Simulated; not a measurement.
Cr2C, 3 atoms in the cell. Symmetry: P-3m1, No. 164, trigonal system. Conventional cell: a = 2.816 Å, b = 2.816 Å, c = 4.231 Å, α = 90.00°, β = 90.00°, γ = 120.00°. Cr (site symmetry 3m) is surrounded by 3 C at 1.95 Å. C (site symmetry -3m) has 6 Cr at 1.95 Å as nearest neighbours. The cell comes from a database or a generator and needn't be the stable form of this composition.

```yaml
Program: an electronic-structure code
Task: single point
Functional: PBEsol
Potentials_or_basis: built-in PAW
Cutoff: "420 eV (not typed: the program's choice for these potentials)"
k_mesh: 11 × 11 × 6
Occupations: fermi-dirac, width 0.05 eV
Spin: collinear spin, random start
Starting_moments: "[2.77, 3.39, 0.0] μB"
```

Potentials or basis: built-in PAW.

Run with:

```sh
$ dft run input.yaml --threads 2 --pin off --max-ram 5632MiB --backend cpu --events-out ev --progress --plain --runs-dir out
```

Hardware: 2 threads of Arm Neoverse V1 (shared host).

Task: How long does it take, and how much memory?

Result: Wall time 16 s on 2 threads of Arm Neoverse V1, with other jobs on the host, peak memory 0.43 GiB. Counts: scf iterations 16, plane waves 579, k points 84, bands 24.
